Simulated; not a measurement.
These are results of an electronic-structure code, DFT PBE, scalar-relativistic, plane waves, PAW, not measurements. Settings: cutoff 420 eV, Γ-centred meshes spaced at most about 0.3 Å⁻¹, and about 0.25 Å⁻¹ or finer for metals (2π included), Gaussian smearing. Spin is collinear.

Each guess is relaxed in cell and atoms at zero pressure, on a coarse mesh first where it starts far from rest and then on a converged one. The steps can't lower the symmetry of the start, but it can rise. Energies are static (0 K, no zero-point motion).

Two unrelaxed guesses for LiO2:

A.

```xyz
6
Lattice="0.0000 3.0912 3.0912 3.0912 0.0000 3.0912 3.0912 3.0912 0.0000" Properties=species:S:1:pos:R:3 pbc="T T T"
Li    0.0000    0.0000    0.0000
Li    1.5456    1.5456    1.5456
O     0.7728    0.7728    0.7728
O     2.3184    2.3184    0.7728
O     2.3184    0.7728    2.3184
O     0.7728    2.3184    2.3184
```

B.

```xyz
6
Lattice="-1.8318 1.8318 4.6044 1.8318 -1.8318 4.6044 1.8318 1.8318 -4.6044" Properties=species:S:1:pos:R:3 pbc="T T T"
Li    0.0000    0.0000    0.0000
Li    0.0000    1.8318    2.3022
O     0.0000    0.0000    1.9025
O     0.0000    1.8318    4.2047
O     0.0000    1.8318    0.3997
O     0.0000    0.0000    7.3062
```

Task: Do they relax into the same structure? If not, which is lower?

Result: No. B ends lower, by 283 meV/atom. A: Fd-3m at 9.8 Å³/atom → Fd-3m (beta-cristobalite type) at 27.8 Å³/atom; B: I4_1/amd at 10.3 Å³/atom → I4_1/amd (anatase type) at 12.5 Å³/atom. Counting O atoms around Li (those within 1.25 times the shortest such distance or 1.15 times the sum of covalent radii; a plus sign parts nearer from farther groups), the end of A has Li 4 and the end of B has Li 4+2. End of A. Conventional cell: a = 8.735 Å. Li has 4 O at 1.89 Å; O has 2 Li at 1.89 Å. End of B. Conventional cell: a = 3.448 Å, c = 12.595 Å. Around Li lie 4 O at 1.96 Å and 2 O at 2.21 Å; around O lie 2 Li at 1.96 Å, 2 O at 2.14 Å and 1 Li at 2.21 Å.

Ends held by symmetry can be saddle points. Neither end is the lowest form computed: that has the marcasite type, space group Pnnm (No. 58), is reached from a cell as deposited in COD and lies 1.01 eV/atom below the better end. Even the lowest of the cells shown lies +0.09 eV/atom against the elements. The magnetic state reached may not be the lowest. Some candidate types were left out of the draw beforehand, so a known form may be missing.
